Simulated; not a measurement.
TeO₂ — ¹⁷O NMR of the central transition

Cell: a structure deposited in the COD whose atoms were relaxed with PBE, the cell held.

```cif
data_TeO2
_symmetry_space_group_name_H-M 'P4_12_12'
_symmetry_Int_Tables_number 92
_cell_length_a 4.8122
_cell_length_b 4.8122
_cell_length_c 7.6157
_cell_angle_alpha 90.000
_cell_angle_beta 90.000
_cell_angle_gamma 90.000
loop_
_atom_site_label
_atom_site_type_symbol
_atom_site_symmetry_multiplicity
_atom_site_Wyckoff_symbol
_atom_site_fract_x
_atom_site_fract_y
_atom_site_fract_z
Te Te 4 a 0.0207 0.0207 0.0000
O O 8 b 0.1374 0.2531 0.1908
```

One atom of each set is listed.

All values are calculated (DFT, PBE, plane waves and PAW, scalar-relativistic, 420 eV cutoff, Γ-centred 4×4×3 k-points, Fermi–Dirac smearing 0.02 eV), not measured.

¹⁷O has I = 5/2 and Q = -25.58 mb (Pyykkö 2018); at 16.4 T its Larmor frequency is ν₀ = 94.7 MHz. Only the quadrupole interaction is simulated: positions count from each site's isotropic chemical shift, and J coupling is left out, as are shift anisotropy and dipolar coupling, which fast spinning averages.

Simulated pattern of one O site (fast magic-angle spinning, Gaussian broadening 0.4 kHz):

(offset (kHz), height): (-9.87, 0), (-9.43, 5), (-8.99, 9), (-8.56, 9), (-8.12, 10), (-7.68, 13), (-7.25, 27), (-6.81, 33), (-6.37, 37), (-5.94, 43), (-5.50, 63), (-5.07, 100), (-4.63, 79), (-4.19, 71), (-3.76, 72), (-3.32, 81), (-2.88, 97), (-2.45, 75), (-2.01, 61), (-1.57, 54), (-1.14, 48), (-0.70, 43), (-0.27, 16), (0.17, 0)

Question: Which |C_Q| and η does the pattern imply?

Answer: The pattern spans 9.12 kHz before broadening and its centre of gravity is at -3.93 kHz, which fixes P_Q; the places of the horns and steps fix η. That gives P_Q = 7.87 MHz, |C_Q| = 7.57 MHz and η = 0.49. The sign of C_Q can't be read from the pattern.

At O V_zz points along the shorter of its two bonds, to Te (within 11°).

Without spin–orbit coupling the gradients at and beside Te can be off by some per cent, at some sites by more.

A run of the calculation behind this (12 atoms in its input) needed 34 s (wall time) on one thread of Arm Neoverse V2. Command: `dft run input.yaml --threads 1 --pin off --max-ram 2560MiB --backend cpu --events-out ev --progress --plain --runs-dir out`. The host was shared with other jobs. The program was a development build.
